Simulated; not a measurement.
# ScPt3: do energies and stresses tell the same story?

All numbers below come from an electronic-structure code, DFT PBEsol, scalar-relativistic, plane waves, PAW.

Plane waves to 420 eV, a k mesh through Γ of 10×10×10 on the computed 4-atom cell and Gaussian smearing (0.10 eV); no spin polarisation.

Relaxed cell: Pm-3m, a = 3.951 Å, b = 3.951 Å, c = 3.951 Å, α = 90.00°, β = 90.00°, γ = 90.00°, 4 atoms in the primitive cell. Whether it is the stable form of this composition wasn't checked.

Energies at zero smearing and pressures from the stress tensor, at volumes with shape and atoms relaxed:
```csv
V (Å³/atom),E − E(first) (meV/atom),P (GPa)
14.499,0.00,16.52
14.961,-34.26,7.52
15.424,-44.71,0.00
15.887,-35.27,-6.28
16.350,-9.23,-11.49
```

Question: Check P = −dE/dV between neighbouring volumes, and get the bulk modulus from the pressures alone.

Answer: With 1 eV/Å³ = 160.2 GPa:
```tsv
middle V (Å³/atom)	−ΔE/ΔV (GPa)	mean P (GPa)
14.730	11.862	12.021
15.193	3.619	3.758
15.656	-3.270	-3.139
16.118	-9.016	-8.883
```

The two differ by 0.16 GPa at most. The mean of two end pressures misses the average over a step by about ΔV² P″/12, up to 0.13 GPa here; with that taken off 0.05 GPa remains. The stress is the derivative of the free energy, not of the energy at zero smearing, and with free energies 0.00 GPa remains. Around V = 15.424 Å³/atom, the two neighbours give B = −V ΔP/ΔV = 15.424 × 13.79 / 0.925 = 229.9 GPa, against B0 = 229.0 GPa from the Birch–Murnaghan fit of the energies.

Spin–orbit coupling is left out, which can shift energies with elements as heavy as these.

Wall-clock times with 4 atoms in the input, where recorded: PBEsol single point (8 runs), 6.1 to 45 s each; PBEsol cell relaxation, 34 s. They ran on one thread of Arm Neoverse V1. Launch command of the longest: `dft run input.yaml --threads 1 --pin off --max-ram 2560MiB --backend cpu --events-out ev --progress --plain --runs-dir out`. The times give a sense of scale, and aren't a controlled comparison. The hosts were shared, and the program was a development build.
